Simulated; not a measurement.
# TiPd3 (Pm-3m): reference runs

Aim: a first look at TiPd3 with PBE, on the cell as given and on a disturbed one.

Program: an electronic-structure code. These are calculated values, not measurements. Logs are shortened: lines on timing, memory, paths and dates and some standing lists are left out, and cuts for length are marked.

## (1) Starting point

It takes space group Pm-3m (No. 221, cubic). Conventional cell: a = 3.820 Å, b = 3.820 Å, c = 3.820 Å, α = 90.00°, β = 90.00°, γ = 90.00°. Pd (site symmetry 4/mmm) has 8 Pd at 2.70 Å and 4 Ti at 2.70 Å as nearest neighbours. Around Ti (site symmetry m-3m) lie 12 Pd at 2.70 Å.

## (2) Single point, PBE

input.yaml reads:

```yaml
crystal:
  lattice:
    - [3.82, 0.0, 0.0]
    - [0.0, 3.82, 0.0]
    - [0.0, 0.0, 3.82]
  atoms:
    - { symbol: Pd, position: [0.5, 0.5, 0.0] }
    - { symbol: Pd, position: [0.5, 0.0, 0.5] }
    - { symbol: Pd, position: [0.0, 0.5, 0.5] }
    - { symbol: Ti, position: [0.0, 0.0, 0.0] }
hamiltonian:
  xc: pbe
  pseudopotentials: { kind: paw }
kpoints:
  mp_grid: { grid: [7, 7, 7] }
scf:
  occupations: { method: fermi_dirac, width: 0.05 }
output:
  forces: true
  stress: true
  eigenvalues: true
  write_density: true
  write_potential: true
  elf: true
  volumetric_format: npy
```

Potentials or basis: built-in PAW.

Started as:

```
> dft run input.yaml --threads 2 --pin off --max-ram 5120MiB --backend cpu --events-out ev --progress --plain --runs-dir out
```

Log:

```text
Warning: RAYON_NUM_THREADS=2 ignored (pool sized by the plan → 2); use --threads N
Engine: dft, aarch64-unknown-linux-gnu
Pseudopotentials: kind: paw
Pseudopotential: Pd, paw, valence charge 18, recommended cutoff 420 eV (normal), Pd.paw
Pseudopotential: Ti, paw, valence charge 12, recommended cutoff 420 eV (normal), Ti.paw
Functional definition: PBE
  parameter kappa = 0.804
  parameter beta = 0.06672455060314922
  exchange = pbe_x(kappa = kappa, mu = beta*pi^2/3)
  correlation = pbe_c(beta = beta)
Crystal: 4 atoms, lattice volume = 55.743 Å³
Basis set: ecut = 420 eV, 1045 PW (Γ), exchange–correlation on 54×54×54 points (8 copies of the dense FFT grid, shifted against one another)
Bands: 40, of which v1, the nominal top of the filled ones, is band 33 counted from 1 (32 counted from 0)
Symmetry: 48 space group operations
Space group: Pm-3m (ITA 221), of the structure as read, at distance tolerance 3.8e-5 Å
k-points: 20 of 343
Non-local potential: Pd, projectors of the file, l = 0: 2, l = 1: 2, l = 2: 2, l = 3: 1
Non-local potential: Ti, projectors of the file, l = 0: 3, l = 1: 2, l = 2: 3, l = 3: 1
PAW form: soft (Blöchl's): semilocal exchange-correlation on the pseudo side does not see the compensation charge
PAW one-centre angular grid: Pd, 590 points (default); XC on 64 Gauss nodes
PAW one-centre angular grid: Ti, 590 points (default); XC on 64 Gauss nodes
Initial density: superposition of atomic densities (neutral atoms: chi_scale 0, normalization atom), corrected by the library's trained network
Initial wavefunctions: pseudopotential atomic-orbital guess
Functional: x = pbe(κ = 0.804, μ = 0.2195149727645171), c = pbe(β = 0.06672455060314922)
SCF iter   1: F=—  HF=-23420.553742 eV  |F-HF|=—  |Δ(HF+E_count)|=         —  Δρ=4.84e-3  dr2=3.32e-3  ethr=1.77e-3  ⟨swp⟩=5.8  Hψ=2899  notcnv=0
preconditioner: auto → Resta (q_TF=auto, 2.806 Å⁻¹)  ε∞=26.1  [insulator: Δε(μ)=0.177 eV  Ē_g=5.792 eV  σ=0.050 eV  W_gap=0.71  n_scr=18 (ndim 8)  ℏωp=29.0 eV  f_vac=0.000  D(μ)=1.14/eV (n_scr^D=6)  ε∞_Penn≈26.1]
SCF iter   2: F=—  HF=-23420.553997 eV  |F-HF|=—  |Δ(HF+E_count)|=   2.55e-4  Δρ=2.62e-3  dr2=1.07e-3  ethr=5.02e-6  ⟨swp⟩=1.6  Hψ=1006  notcnv=0
SCF iter   3: F=—  HF=-23420.554116 eV  |F-HF|=—  |Δ(HF+E_count)|=   1.19e-4  Δρ=2.68e-4  dr2=2.31e-5  ethr=1.63e-6  ⟨swp⟩=1.4  Hψ=1022  notcnv=0
SCF iter   4: F=—  HF=-23420.554028 eV  |F-HF|=—  |Δ(HF+E_count)|=   8.80e-5  Δρ=5.81e-5  dr2=1.39e-6  ethr=3.50e-8  ⟨swp⟩=1.4  Hψ=868  notcnv=0
iter 5 did not close the SCF: its close was put off for the readings that it lacked (scf_convergence_deferred on its scf_iter line)
SCF iter   5: F=-23420.554028 eV  HF=-23420.554028 eV  |F-HF|=1.54e-8  |Δ(HF+E_count)|=   8.42e-9  Δρ=1.42e-5  dr2=8.29e-8  ethr=2.10e-9  ⟨swp⟩=1.4  Hψ=847  notcnv=0
SCF iter   6: F=-23420.554028 eV  HF=-23420.554028 eV  |F-HF|=1.20e-10  |Δ(HF+E_count)|=   7.71e-9  Δρ=2.92e-6  dr2=2.62e-9  ethr=1.26e-10  ⟨swp⟩=5.4  Hψ=4528  notcnv=0
SCF 1 converged in 6 iterations: F = -23420.554028 eV  dr2 = 2.62e-9
SCF converged after 6 iterations
Free energy (F): -23420.554028 eV
Harris-Foulkes:  -23420.554028 eV  (|F-HF|=1.20e-10)
Internal energy: -23420.542598 eV  (E = F + TS)
E sigma→0 (E₀):  -23420.548313 eV
Entropy (-TS):   -0.011430 eV (-2.858 meV/atom)
Fermi energy:    21.314036 eV
--- Per-component energies (eV) ---
  E_band       = -477.303771
  E_kinetic    = 1822.131783
  E_local      = -5899.462939  (includes V_loc(G=0)·N_el)
  E_nonlocal   = 653.944257
  E_hartree    = 2434.040446
  E_xc         = -609.428623
  E_vxc        = -764.905450  (∫ρ·V_xc dr)
  E_paw        = -12296.527790  (= ΣΔE_a)
  E_vpaw       = -1157.094279  (= ΣTr[D̂ρ^β])
  E_aug_tail   = 0.000885  (compensation charges beyond the density's cutoff)
  E_ewald      = -9525.240617
  E_smearing   = -0.011430  (= −TS)
  E_closure    = -0.000000  (closes the sum)
  Σ components = -23420.554028   (vs F -23420.554028, Δ=0.00e0)
--- Forces (eV/Å), atoms counted from 1 ---
  atom   1  Pd     0.00000000    -0.00000000    -0.00000000
  atom   2  Pd     0.00000000    -0.00000000     0.00000000
  atom   3  Pd     0.00000000    -0.00000000    -0.00000000
  atom   4  Ti     0.00000000    -0.00000000    -0.00000000
  max |Σ_I F_I| component: 6.28e-29 eV/Å
--- Stress (GPa, compression-positive) ---
       17.907783      -0.000000      -0.000000
       -0.000000      17.907783       0.000000
       -0.000000       0.000000      17.907783
  P = ⅓ Tr σ = 17.9078 GPa (179.078 kbar)
--- Band table (eV; the first three rows and the last of 20) ---
  k-point 0: bands = ["-64.0103", "-63.9397", "-63.9397", "-36.8082", "-29.8781", "-29.8781", "-29.8781", "-29.7214", "-29.7214", "-29.7214", "-29.4954", "-29.4954", "-29.4954", "-13.0414", "-13.0414", "-13.0414", "12.9611", "14.5729", "14.8167", "14.8167", "15.0994", "15.0994", "15.0994", "17.7239", "17.7239", "17.7239", "19.3570", "19.3570", "20.1475", "20.6724", "20.6724", "20.6724", "22.5141", "22.5141", "23.1808", "23.1808", "23.1808", "23.8049", "23.8049", "23.8049"]
  k-point 1: bands = ["-64.0072", "-63.9428", "-63.9397", "-36.8085", "-29.8689", "-29.8689", "-29.8635", "-29.7242", "-29.7242", "-29.7222", "-29.5108", "-29.5019", "-29.5019", "-13.0479", "-13.0426", "-13.0426", "13.2225", "14.7272", "14.9311", "15.0083", "15.1937", "15.2512", "15.2512", "17.5868", "17.7985", "17.7985", "19.1822", "19.3840", "19.9737", "20.0789", "20.0789", "20.6728", "22.0967", "22.3904", "22.4464", "22.4464", "23.0715", "23.1686", "25.0692", "25.0692"]
  k-point 2: bands = ["-63.9988", "-63.9511", "-63.9396", "-36.8092", "-29.8448", "-29.8448", "-29.8249", "-29.7331", "-29.7331", "-29.7240", "-29.5512", "-29.5172", "-29.5172", "-13.0626", "-13.0451", "-13.0451", "13.9458", "15.1265", "15.2101", "15.4545", "15.5223", "15.6957", "15.6957", "17.2311", "17.9267", "17.9267", "18.7341", "18.9932", "18.9932", "19.3492", "19.5771", "20.5037", "20.6739", "21.7215", "21.7215", "22.1206", "22.3582", "23.1433", "26.9141", "26.9141"]
  k-point 19: bands = ["-63.9653", "-63.9618", "-63.9618", "-36.8060", "-29.8962", "-29.8920", "-29.8920", "-29.8720", "-29.6128", "-29.6128", "-29.6104", "-29.4631", "-29.4631", "-13.0581", "-13.0559", "-13.0559", "14.8780", "14.9961", "15.1089", "15.1089", "17.0056", "17.0056", "17.1766", "17.6112", "17.8579", "17.8579", "18.1532", "18.1532", "19.6038", "19.6038", "20.2747", "20.3366", "20.8839", "21.5352", "21.5352", "22.2682", "22.2682", "23.0948", "23.0948", "23.1443"]
```

It took 1.5 s on 2 threads of Arm Neoverse V2, shared host; peak memory 0.34 GiB.

What came out:

```
Free energy            : -23420.5540 eV
Pressure               : 17.9 GPa
Band gap on the k mesh : none (metal or under the smearing width)
```

Levels at points of the mesh, in eV from the Fermi level:
```tsv
k point	band 31	band 32	band 33	band 34	band 35	band 36
(0.00, 0.00, 0.00)	-0.64	-0.64	1.20	1.20	1.87	1.87
```

Caveat: so large a pressure means that the cell lies far from this level's equilibrium, or that cutoff or potentials fall short.

## (3) Single point, PBE (atoms moved at random, drawn with an rms of 0.05 Å)

Edit input.yaml of step 2 so:

```diff
@@ -6,6 +6,6 @@
   atoms:
-    - { symbol: Pd, position: [0.5, 0.5, 0.0] }
-    - { symbol: Pd, position: [0.5, 0.0, 0.5] }
-    - { symbol: Pd, position: [0.0, 0.5, 0.5] }
-    - { symbol: Ti, position: [0.0, 0.0, 0.0] }
+    - { symbol: Pd, position: [0.503053, 0.484598, -0.006855] }
+    - { symbol: Pd, position: [0.50305, 0.004767, 0.506741] }
+    - { symbol: Pd, position: [-0.002433, 0.497911, 0.508411] }
+    - { symbol: Ti, position: [-0.005613, -0.003482, 0.015844] }
 hamiltonian:
```

Potentials or basis: built-in PAW.

Started as:

```
> dft run input.yaml --threads 2 --pin off --max-ram 5120MiB --backend cpu --events-out ev --progress --plain --runs-dir out
```

Log:

```text
Warning: RAYON_NUM_THREADS=2 ignored (pool sized by the plan → 2); use --threads N
[... 1 set-up line as earlier in the session ...]
[... 62 lines left out ...]
       -0.227143       0.485327      18.760007
  P = ⅓ Tr σ = 18.5121 GPa (185.121 kbar)
--- Band table (eV; the first three rows and the last of 172) ---
  k-point 0: bands = ["-64.0147", "-63.9427", "-63.9420", "-36.7982", "-29.8902", "-29.8839", "-29.8796", "-29.7271", "-29.7244", "-29.7209", "-29.5013", "-29.4976", "-29.4956", "-13.0330", "-13.0324", "-13.0312", "12.9633", "14.5635", "14.8136", "14.8193", "15.0847", "15.0961", "15.1023", "17.7060", "17.7156", "17.7410", "19.3434", "19.3492", "20.1422", "20.6562", "20.6619", "20.6681", "22.4678", "22.5066", "23.1688", "23.1789", "23.1842", "23.8179", "23.8276", "23.8755"]
  k-point 1: bands = ["-64.0116", "-63.9452", "-63.9425", "-36.7985", "-29.8792", "-29.8746", "-29.8677", "-29.7340", "-29.7274", "-29.7169", "-29.5191", "-29.5041", "-29.4994", "-13.0387", "-13.0341", "-13.0326", "13.2246", "14.7149", "14.9305", "15.0041", "15.1818", "15.2497", "15.2534", "17.5831", "17.7873", "17.8029", "19.1601", "19.3705", "19.9386", "20.0743", "20.1226", "20.6674", "22.0553", "22.3636", "22.4494", "22.4701", "23.1263", "23.1593", "25.0761", "25.0841"]
  k-point 2: bands = ["-64.0033", "-63.9535", "-63.9425", "-36.7992", "-29.8547", "-29.8510", "-29.8323", "-29.7463", "-29.7360", "-29.7133", "-29.5610", "-29.5191", "-29.5128", "-13.0533", "-13.0366", "-13.0352", "13.9476", "15.1075", "15.2110", "15.4387", "15.5061", "15.6917", "15.7105", "17.2300", "17.9075", "17.9272", "18.6521", "18.9974", "19.0518", "19.3542", "19.5870", "20.5071", "20.6671", "21.7152", "21.7218", "22.1226", "22.3797", "23.1369", "26.9151", "26.9225"]
  k-point 171: bands = ["-63.9894", "-63.9630", "-63.9467", "-36.7994", "-29.8474", "-29.8208", "-29.8141", "-29.7822", "-29.7041", "-29.6768", "-29.6579", "-29.5246", "-29.5062", "-13.0623", "-13.0433", "-13.0399", "15.0985", "15.6424", "15.7615", "16.0924", "16.1714", "16.2208", "16.6224", "16.9452", "17.2385", "17.3972", "17.9503", "18.3648", "18.4689", "18.7753", "19.0797", "19.5972", "20.1711", "21.4206", "21.6450", "21.8897", "22.1809", "22.6616", "27.4925", "27.5517"]
```

Wall time 18 s (2 threads of Arm Neoverse V2, shared host); peak memory 0.52 GiB.

Results:

```
Free energy            : -23420.4933 eV
Pressure               : 18.5 GPa
Largest force          : 1.144 eV/Å
Band gap on the k mesh : none (metal or under the smearing width)
```

Forces in eV/Å, atoms in the order of the input:
```
Pd  -0.242  0.700  0.872
Pd  -0.240 -0.792 -0.314
Pd   0.311  0.182 -0.365
Ti   0.171 -0.090 -0.194
```

Levels at points of the mesh, in eV from the Fermi level:
```
           k point  band 30  band 31  band 32  band 33  band 34  band 35  band 36  band 37
(0.00, 0.00, 0.00)    -0.66    -0.66    -0.65     1.15     1.19     1.85     1.86     1.87
```
